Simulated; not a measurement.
InP: competing structures

All numbers below come from an electronic-structure code, DFT PBE+D3(BJ), scalar-relativistic, plane waves, PAW. Settings: cutoff 420 eV, Γ-centred meshes spaced at most about 0.3 Å⁻¹, and about 0.25 Å⁻¹ or finer for metals (2π included), Gaussian smearing. No spin polarisation.

Formation energies are uncorrected and refer to the elements' standard structures at the same level. The references include black phosphorus.

All energies are static (0 K, no zero-point motion). The comparison covers the computed candidates alone. Kohn–Sham gaps at this level usually fall short of measured ones.

Invented guesses and database cells were relaxed alike, and ends that match in structure were merged. ΔE counts from the first row. Coordination counts P atoms around In (those within 1.25 times the shortest such distance or 1.15 times the sum of covalent radii). The ends were matched against large subsets of the Crystallography Open Database and the Materials Project, so a missing match doesn't prove that a structure is unreported.

| # | reached from | type and space group | atoms | Å³/atom | coordination | ΔE (meV/atom) | gap on mesh (eV) | in databases |
| --- | --- | --- | --- | --- | --- | --- | --- | --- |
| 1 | a Materials Project cell | zinc blende, F-43m (No. 216) | 2 | 25.6 | In 4 | 0 | 0.62 | Materials Project, matches COD |
| 2 | sheets of the InP type stacked in turn | P-6m2 (No. 187) | 4 | 25.7 | In 3 | 112 | 0.50 | no match |
| 3 | a cell as deposited in COD | rock salt, Fm-3m (No. 225) | 2 | 20.4 | In 6 | 166 | 0.00 | COD |

The lowest: Space group F-43m (No. 216), cubic, a = 5.894 Å. Around In lie 4 P at 2.55 Å; P is surrounded by 4 In at 2.55 Å. Its energy over the elements is −0.198 eV/atom. It is a structure that the Crystallography Open Database (COD) lists.

```
CELL_PARAMETERS angstrom
0.00000 2.94686 2.94686
2.94686 0.00000 2.94686
2.94686 2.94686 0.00000
ATOMIC_POSITIONS crystal
In 0.00000 0.00000 0.00000
P 0.75000 0.75000 0.75000
```

The second: Space group P-6m2 (No. 187), hexagonal, a = 4.130 Å, c = 6.958 Å. In is surrounded by 3 P at 2.58 Å and 1 In at 2.79 Å; P is surrounded by 1 P at 2.22 Å and 3 In at 2.58 Å. Counting P atoms around In, the first has In 4 and the second has In 3. The second holds P–P pairs (shortest 2.22 Å); in the first the shortest P–P distance is 4.17 Å. Shaken at random and relaxed again, row 2 came back. Cells without such a test can be saddle points. Some candidate types were left out of the draw beforehand, so a known form may be missing.
